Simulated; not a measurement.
# TiS2: energy and pressure over a range of volumes

The task here is to estimate one member of a computed series from the others.

Computed with an electronic-structure code (DFT PBE, scalar-relativistic, unless a step's input says otherwise).

## The structure to begin with

The structure is trigonal, space group P-3m1 (No. 164). Conventional cell: a = 3.412 Å, b = 3.412 Å, c = 5.695 Å, α = 90.00°, β = 90.00°, γ = 120.00°. Ti (site symmetry -3m) is surrounded by 6 S at 2.43 Å. S (site symmetry 3m) is surrounded by 3 Ti at 2.43 Å.

Coordinates:

```cif
data_structure
_symmetry_space_group_name_H-M 'P 1'
_symmetry_Int_Tables_number 1
_cell_length_a 3.4120
_cell_length_b 3.4120
_cell_length_c 5.6950
_cell_angle_alpha 90.000
_cell_angle_beta 90.000
_cell_angle_gamma 120.000
_cell_volume 57.42
loop_
_atom_site_label
_atom_site_type_symbol
_atom_site_fract_x
_atom_site_fract_y
_atom_site_fract_z
_atom_site_occupancy
Ti1 Ti 0.00000 0.00000 0.00000 1
S1 S 0.33333 0.66667 0.25000 1
S2 S 0.66667 0.33333 0.75000 1
```

Atoms are numbered in the order of the input: Ti1, S2, S3.

The first run:

Input file input.yaml:

```yaml
crystal:
  lattice:
    - [3.3658868039, 0.0, 0.0]
    - [-1.682943402, 2.9149434784, 0.0]
    - [0.0, 0.0, 5.6180311053]
  atoms:
    - { symbol: Ti, position: [0.0, 0.0, 0.0] }
    - { symbol: S, position: [0.3333333333, 0.6666666667, 0.25] }
    - { symbol: S, position: [0.6666666667, 0.3333333333, 0.75] }
kpoints:
  mp_grid: { grid: [14, 14, 7] }
  band_path:
    path:
      - [0.0, 0.0, 0.0]
      - [0.5, 0.0, 0.0]
      - [0.3333333333, 0.3333333333, 0.0]
      - [0.0, 0.0, 0.0]
      - [0.0, 0.0, 0.5]
      - [0.5, 0.0, 0.5]
      - [0.3333333333, 0.3333333333, 0.5]
      - [0.0, 0.0, 0.5]
      - [0.5, 0.0, 0.5]
    npoints: 5
scf:
  occupations: { method: fermi_dirac, width: 0.05 }
hamiltonian:
  xc: pbe
  pseudopotentials: { kind: all_electron, lapw: { basis_error: 0.001 } }
output:
  forces: true
  stress: true
  eigenvalues: true
```

On the command line:

```
dft run input.yaml --threads 1 --pin off --max-ram 6144MiB --backend cpu --events-out ev --progress --plain --runs-dir out
```

Steps of the session up to this table: Volume × 0.96, LAPW; Volume × 0.96, PAW; Volume × 0.96, crystal datasets; Volume × 0.99, LAPW; Volume × 0.99, PAW; Volume × 0.99, crystal datasets; Volume × 1.02, LAPW; Volume × 1.02, PAW; Volume × 1.02, crystal datasets; Volume × 1.06, LAPW; Volume × 1.06, PAW; Volume × 1.06, crystal datasets.

One table of the session follows, with a row left open; its other results are not shown here.

```
          method  volume (Å³/atom)  largest force (eV/Å)
            LAPW            18.374                 0.328
            LAPW            18.948                 0.030
            LAPW            19.522                 0.351
            LAPW            20.287                 0.727
             PAW            18.374                 0.327
             PAW            18.948                 0.031
             PAW            19.522                 0.352
             PAW            20.287                     ?
crystal datasets            18.374                 0.329
crystal datasets            18.948                 0.030
crystal datasets            19.522                 0.351
crystal datasets            20.287                 0.726
```

Q: Estimate the row for PAW, 20.287 from the others.

**Answer.** largest force (eV/Å): 0.728. In the column «largest force (eV/Å)» it is the highest.

Caveats from the session: Shape and positions are held, so a fully relaxed modulus can be lower. Warnings in the runs' records: crystal datasets made.

Run times: 12 timed runs behind this (inputs of 3 atoms) took 6.9 to 50 s of wall time each (median 24 s), on one thread of Arm Neoverse V1. The hosts were shared with other jobs. The program was a development build.
